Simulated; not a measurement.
Relax this structure to zero stress and force, keeping its symmetry:

```cif
data_structure
_symmetry_space_group_name_H-M 'P6_3/mmc'
_symmetry_Int_Tables_number 194
_cell_length_a 4.8987
_cell_length_b 4.8987
_cell_length_c 6.1598
_cell_angle_alpha 90.000
_cell_angle_beta 90.000
_cell_angle_gamma 120.000
_cell_volume 128.01
loop_
_atom_site_label
_atom_site_type_symbol
_atom_site_symmetry_multiplicity
_atom_site_Wyckoff_symbol
_atom_site_fract_x
_atom_site_fract_y
_atom_site_fract_z
_atom_site_occupancy
Sc1 Sc 2 a 0.00000 0.00000 0.00000 1
Sc2 Sc 2 d 0.33333 0.66667 0.75000 1
Al1 Al 2 c 0.33333 0.66667 0.25000 1
```

Level of theory: DFT PBE+D3(BJ), scalar-relativistic, plane waves, PAW.

Cutoff 420 eV; k points 12×12×6 on the computed 6-atom cell (Γ-centred); Gaussian smearing, width 0.10 eV; no spin polarisation.

Problem. What does it relax to?

Solution. The volume drops by 0.88 Å³/atom to 20.45 Å³/atom, and the energy falls by 8.4 meV/atom. Final structure:
```
CELL_PARAMETERS angstrom
4.83484 0.00000 0.00000
-2.41742 4.18709 0.00000
0.00000 0.00000 6.06188
ATOMIC_POSITIONS crystal
Sc 0.00000 0.00000 0.00000
Sc 0.00000 0.00000 0.50000
Sc 0.33333 0.66667 0.75000
Sc 0.66667 0.33333 0.25000
Al 0.33333 0.66667 0.25000
Al 0.66667 0.33333 0.75000
```

Course of the relaxation (steps run on the plane waves of an earlier cell, and the basis is chosen afresh near the end, so energy and pressure can step there; trial steps that raised the energy were taken back; energies are free energies):

```json
{"step": "1", "E − E_final (meV/atom)": "8.4", "P (GPa)": "-2.94", "V (Å³/atom)": "21.34"}
{"step": "2", "E − E_final (meV/atom)": "3.7", "P (GPa)": "2.24", "V (Å³/atom)": "19.87"}
{"step": "3", "E − E_final (meV/atom)": "-0.2", "P (GPa)": "-0.12", "V (Å³/atom)": "20.48"}
{"step": "4", "E − E_final (meV/atom)": "-0.2", "P (GPa)": "0.00", "V (Å³/atom)": "20.45"}
{"step": "5", "E − E_final (meV/atom)": "0.0", "P (GPa)": "-0.01", "V (Å³/atom)": "20.45"}
```

Cost: 1 run of about 0.76 core-minutes, on Intel Xeon 6975P-C (Granite Rapids) (shared hosts).